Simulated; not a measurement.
What moves the field gradients of RbBiF4?

Cell of run 1: a Materials Project structure (computed, not necessarily an observed phase).

Space group Fd-3m:1 (No. 227); a = 12.0719 Å.

```csv
site,Wyckoff,site symmetry,x,y,z
Rb,16c,.-3m,0.3750,0.3750,0.1250
Bi,16d,.-3m,0.1250,0.3750,0.8750
F9,48f,2.mm,0.2500,0.2500,0.9626
F16,8a,-43m,0.7500,0.7500,0.2500
F21,8b,-43m,0.2500,0.2500,0.7500
```

One atom of each set is listed; the run and its k-mesh use a cell of 24 atoms with edges of 8.54, 8.54, 8.54 Å.

All runs are DFT with the program (plane waves and PAW, scalar-relativistic unless spin–orbit coupling is named, Γ-centred meshes, Fermi–Dirac smearing where given) in this cell.

Run 1: PBE, atoms as given; 420 eV, 4×4×4 k-points, smearing 0.02 eV.
Run 2: r2SCAN, atoms as given; 500 eV, 4×4×4 k-points, smearing 0.02 eV.
Run 3: PBE with spin–orbit coupling, atoms as given; 420 eV, 4×4×4 k-points, smearing 0.02 eV.

(1) What does each run give, and what moves the gradients most?

Results:

(1) 

| run | Rb V_zz (η) | Bi V_zz (η) | F9 V_zz (η) |
| --- | --- | --- | --- |
| 1 | -9.51 (0.00) | 2.33 (0.00) | 8.29 (0.05) |
| 2 | -9.74 (0.00) | 3.05 (0.00) | 8.05 (0.00) |
| 3 | -9.52 (0.00) | 2.48 (0.00) | 8.72 (0.07) |

V_zz in 10²¹ V/m²; 3 of the 5 sets of like atoms are followed. Against run 1, the gradient tensors on these sites move by at most 0.72 in run 2 (Bi), 0.43 in run 3 (F9). Taken one at a time, the functional (r2SCAN with its higher cutoff) moves the tensors on these sites by up to 0.72 (largest principal value of the change, on Bi), spin–orbit coupling by 0.43 (F9).

Cost: 3 timed runs behind this (inputs of 24 atoms) needed 52 s to 11 min of wall time each, on one thread of Arm Neoverse V1. Launch command: `dft run input.yaml --threads 1 --pin off --max-ram 3072MiB --backend cpu --events-out ev --progress --plain --runs-dir out`. The hosts were shared, so the times are rough. The program was a development build.
